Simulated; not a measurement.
Theory: DFT LDA, scalar-relativistic, plane waves, PAW. Cutoff 420 eV, Γ-centred k meshes of 216 to 5832 points, fixed occupations in insulators, in metals Fermi–Dirac smearing of 0.15 eV (Gaussian, 0.2 eV, where magnetic), no spin polarisation. Some cells are trial structures made by swapping elements. Values of metals depend on mesh and smearing. Spin–orbit coupling is left out. Each crystal stands at its own equilibrium volume, in the symmetry named.

Order these crystals by the highest optical frequency at Γ (without the LO field), lowest first.
A. SiO2 (I-42d, 6 atoms in the cell, 14.7 Å³/atom, Si next to 4 O)
B. Bi2Pd (C2/m, 6 atoms in the cell, 24.2 Å³/atom, Pd next to 2 Pd and 7 Bi)
C. BeH2 (Fm-3m, 3 atoms in the cell, 5.0 Å³/atom, Be next to 8 H)
D. BP (F-43m, 2 atoms in the cell, 11.3 Å³/atom, B next to 4 P)
E. ZrN (Fm-3m, 2 atoms in the cell, 11.6 Å³/atom, Zr next to 6 N)

Answers

B (174 cm⁻¹), E (511 cm⁻¹), D (820 cm⁻¹), A (1120 cm⁻¹), C (1210 cm⁻¹).

Cost: 5 timed runs behind this (LDA phonon) needed 5.2 s to 33 min of wall time each (median 30 s), on 1 to 4 threads of various AMD EPYC, Arm Neoverse and Intel Xeon processors. The hosts were shared with other jobs. The program was a development build.
